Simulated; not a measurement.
# BaGaH5, one structure, two calculations

Cell: a computed structure from the Materials Project (it need not be an observed phase).

```cif
data_BaGaH5
_symmetry_space_group_name_H-M 'Pmn2_1'
_symmetry_Int_Tables_number 31
_cell_length_a 5.0110
_cell_length_b 8.6655
_cell_length_c 4.5858
_cell_angle_alpha 90.000
_cell_angle_beta 90.000
_cell_angle_gamma 90.000
loop_
_atom_site_label
_atom_site_type_symbol
_atom_site_symmetry_multiplicity
_atom_site_Wyckoff_symbol
_atom_site_fract_x
_atom_site_fract_y
_atom_site_fract_z
Ba Ba 2 a 0.5000 0.6628 0.2592
Ga Ga 2 a 0.0000 0.8580 0.6699
H5 H 2 a 0.0000 0.8401 0.3247
H7 H 4 b 0.7443 0.7643 0.7750
H11 H 2 a 0.0000 0.0276 0.7842
H13 H 2 a 0.0000 0.5160 0.2635
```

One atom of each set is listed.

First run. Method: Kohn–Sham DFT, PBE, plane waves and PAW, scalar-relativistic, 420 eV cutoff, Γ-centred 6×4×6 k-points, Fermi–Dirac smearing 0.02 eV.

```tsv
site	V_zz (10²¹ V/m²)	η
Ba	3.82	0.73
Ga	-3.88	0.06
H5	0.96	0.12
H7	1.04	0.19
H11	1.26	0.02
H13	-0.045	0.02
```

Second run. The same atoms and settings, except that the functional is r2SCAN and the cutoff is 500 eV.

**Question.** What does the second run give?

**Answer.** 

| site | V_zz | η | change of V_zz |
| --- | --- | --- | --- |
| Ba | 4.03 | 0.70 | +0.21 |
| Ga | -3.99 | 0.06 | -0.11 |
| H5 | 0.95 | 0.12 | -0.01 |
| H7 | 1.03 | 0.20 | -0.01 |
| H11 | 1.26 | 0.02 | 0.00 |
| H13 | -0.044 | 0.08 | 0.00 |

The largest change of V_zz is on Ba, from 3.82 to 4.03. In per cent, |V_zz| changes by +5 on Ba, +3 on Ga, -2 to 0 on H (all sites that start above 0.5).

Without spin–orbit coupling (the program notes it for Ba) the gradients can shift by some per cent, and by up to a factor of two, as the program warns.

Cost: of two timed runs behind this (inputs of 14 atoms), the shorter took 45 s of wall time and the longer 91 s, on one thread of Intel Xeon Platinum 8259CL (Skylake/Cascade Lake). Launch command: `dft run input.yaml --threads 1 --pin off --max-ram 2560MiB --backend cpu --events-out ev --progress --plain --runs-dir out`. The hosts were shared, so the times are rough. The program was a development build.
